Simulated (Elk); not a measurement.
## Where the states of NdAl lie

```xyz
2
Lattice="3.7264 0.0000 0.0000 0.0000 3.7264 0.0000 0.0000 0.0000 3.7264" Properties=species:S:1:pos:R:3 pbc="T T T"
Nd    0.0000    0.0000    0.0000
Al    1.8632    1.8632    1.8632
```

Structure from Materials Project entry mp-12793 (possibly hypothetical), not relaxed further.

Where the f shell is localised, expect the real compound to differ from this run without U.

Runs of this kind can end on a higher state of the open shell or of the magnetic order, so this needn't be the ground state of the method.

No spin–orbit coupling, which matters for the heavy atoms here.

The calculation used Elk 11.2.3 with local patches, DFT, PBE, all-electron APW+lo, Dirac cores, scalar-relativistic bands.

Sampling and basis: a Γ-centred 8×8×8 k mesh, Fermi–Dirac smearing of 0.0544 eV, R·Kmax = 8 on the mean sphere radius, lmax = 10, spin-polarised from start moments Nd1 up, ending with a cell moment of 3.82 μB; Elk's stock basis has no local orbital for empty d or f shells, so empty levels can lie too high; no run of a second program bears this one out, and levels, gaps and moments can depend on Elk's basis and start.

States per eV and cell, averaged over 0.4 eV, from -7.1 to 6.6 eV, with energies (bin centres) from the Fermi level; empty bins are left out. The partial columns, the largest 4 alone, are parts inside the muffin-tin spheres by angular momentum, or the part between the spheres (interstitial), summed over atoms of an element and both spins.

```tsv
E (eV)	spin-up	spin-down	Nd f	interstitial	Nd d	Al p
-7.0	0.00	0.00	0.00	0.00	0.00	0.00
-6.6	0.04	0.01	0.00	0.03	0.00	0.00
-6.2	0.10	0.06	0.00	0.10	0.00	0.00
-5.8	0.15	0.11	0.00	0.16	0.00	0.00
-5.4	0.22	0.17	0.00	0.23	0.00	0.00
-5.0	0.37	0.25	0.00	0.37	0.02	0.01
-4.7	0.88	0.59	0.01	0.83	0.08	0.01
-4.3	0.62	0.93	0.01	0.86	0.11	0.01
-3.9	0.15	0.34	0.00	0.27	0.05	0.01
-3.5	0.05	0.09	0.00	0.08	0.02	0.01
-3.1	0.04	0.03	0.00	0.05	0.01	0.01
-2.7	0.12	0.03	0.00	0.10	0.01	0.02
-2.3	0.33	0.11	0.01	0.28	0.05	0.06
-2.0	0.84	0.33	0.02	0.74	0.16	0.15
-1.6	1.07	0.81	0.06	1.17	0.26	0.25
-1.2	0.76	1.04	0.10	1.08	0.26	0.24
-0.8	1.52	0.69	0.73	0.93	0.25	0.20
-0.4	4.81	0.70	3.76	1.11	0.34	0.20
0.0	5.68	0.85	5.03	0.95	0.32	0.14
0.4	1.49	0.59	1.22	0.50	0.25	0.06
0.7	5.27	0.32	4.54	0.60	0.31	0.07
1.1	3.03	0.83	2.05	0.96	0.56	0.16
1.5	1.52	1.75	0.67	1.33	0.89	0.25
1.9	1.14	5.27	3.88	1.32	0.81	0.25
2.3	0.70	6.44	5.48	0.91	0.49	0.14
2.7	0.92	4.73	4.19	0.74	0.57	0.06
3.1	0.85	3.08	2.32	0.74	0.70	0.06
3.4	0.66	1.47	0.62	0.67	0.66	0.06
3.8	0.65	0.99	0.23	0.61	0.61	0.05
4.2	0.51	0.75	0.12	0.47	0.50	0.04
4.6	0.50	0.69	0.11	0.44	0.46	0.06
5.0	0.67	0.52	0.09	0.42	0.46	0.09
5.4	0.69	0.52	0.09	0.42	0.48	0.10
5.8	0.76	0.71	0.09	0.50	0.60	0.11
6.1	1.08	0.70	0.09	0.60	0.77	0.13
6.5	0.88	0.82	0.07	0.59	0.76	0.13
```

Which of the resolved shells contributes most within 0.3 eV of the Fermi level?

Nd f, with 74 % of all states there; Nd d follows with 6 %.

Where is the centre of the filled Nd f states between -15 eV and the top of the filled states?

-0.36 eV from the Fermi level.

Cost: the Elk run behind this (2 atoms in its input) needed 2.5 min on one thread of Arm Neoverse V1. The command was `OMP_NUM_THREADS=1 elk`. The host was shared with other jobs, which can slow a run.
